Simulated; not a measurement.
How far is PAW off for LaMg$_{3}$?

```xyz
4
Lattice="-0.0749 3.7090 3.7090 3.7090 -0.0749 3.7090 3.7090 3.7090 -0.0749" Properties=species:S:1:pos:R:3 pbc="T T T"
La    0.0000    0.0000    0.0000
Mg    3.6716    3.6716    3.6716
Mg    1.8358    1.8358    1.8358
Mg    5.5074    5.5074    5.5074
```

Atoms are numbered in the order listed.

The cell is COD entry 1522791, as deposited and not checked against the literature; nothing was relaxed. It is an old determination, and later ones may differ. The listed cell was then made from it by scaling, straining or moving an atom.

No spin–orbit coupling, which matters for the heavy atoms here.

Methods: DFT, LDA, PAW with the program's default frozen-core files, scalar-relativistic; DFT, LDA, all-electron PAW with datasets made for the crystal, scalar-relativistic; DFT, LDA, all-electron LAPW, scalar-relativistic.

For PAW: a Γ-centred 9×9×9 k mesh, Fermi–Dirac smearing of 0.03 eV, cutoff 420 eV, no spin polarisation; the PAW files were made with PBE, and the program remakes their frozen cores for this functional. The crystal-made all-electron datasets (AE datasets) take a cutoff of 240 eV at this cell. LAPW targets a basis error of 0.5 meV/atom. The runs share mesh, smearing and spin set-up. Plane-wave (PAW) pressures include the program's estimate of the Pulay term.

Stress and pressure are positive in compression.

The change that made this cell: equal xy, yz and zx engineering shear strains of -2 %.

```json
{"quantity": "pressure (GPa)", "PAW": "-2.34", "AE datasets": "-2.32", "LAPW": "-2.31"}
{"quantity": "stress yz (GPa)", "PAW": "0.86", "AE datasets": "0.86", "LAPW": "0.86"}
{"quantity": "stress xz (GPa)", "PAW": "0.86", "AE datasets": "0.86", "LAPW": "0.86"}
{"quantity": "stress xy (GPa)", "PAW": "0.86", "AE datasets": "0.86", "LAPW": "0.86"}
{"quantity": "force on Mg3, y (eV/Å)", "PAW": "0.055", "AE datasets": "0.055", "LAPW": "0.055"}
```

PAW's pressure differs from the LAPW value by -0.02 GPa.

Time and hardware: 3 timed runs behind this (inputs of 4 atoms) took 14 to 56 s of wall time each, on one thread of Arm Neoverse V1. Launch command: `dft run input.yaml --threads 1 --pin off --max-ram 4096MiB --backend cpu --events-out ev --progress --plain --runs-dir out`. The hosts were shared with other jobs. The program was a development build.
